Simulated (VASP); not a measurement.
A run of VASP 6.6.1 is set up as follows.

File INCAR:

```
SYSTEM = MgSb
PREC = Accurate
ENCUT = 520
EDIFF = 1E-6
ISMEAR = 0
SIGMA = 0.1
LREAL = .False.
LASPH = .True.
NELM = 60
ALGO = Normal
ISIF = 2
LWAVE = .False.
LCHARG = .False.
GGA = PS
NBANDS = 10
```

Contents of KPOINTS:

```
regular mesh
0
Gamma
  6 6 4
  0 0 0
```

The input POSCAR:

```
MgSb
1.0
    3.6963710873      0.0000000000      0.0000000000
   -1.8481855437      3.2011512635      0.0000000000
    0.0000000000      0.0000000000      4.3380520000
Mg Sb
1 1
Direct
    0.0000000000      0.0000000000      0.0000000000
    0.6666666700      0.3333333300      0.5000000000
```

Potentials or basis: VASP PAW PBE potentials, release 64 (Mg, Sb).

Launch:

```sh
$ cat potpaw_PBE.64/Mg/POTCAR potpaw_PBE.64/Sb/POTCAR > POTCAR
$ mpirun -np 1 vasp_std > vasp.out
```

(1) Predict the band gap on the k mesh.

(2) Estimate the pressure.

Answers

(1) none (metal or under the smearing width).

(2) -1.7 GPa.

Caveat: the k mesh is coarse (spacing up to 0.36 Å⁻¹), so the values aren't converged; the PAW data sets were made with another functional, which shifts forces and pressure a little.

Cost: the PBEsol single point behind this (2 atoms in its input) took 7.2 s of wall time on one MPI rank of Intel Xeon 6975P-C (Granite Rapids). The host was shared, so the time is rough.
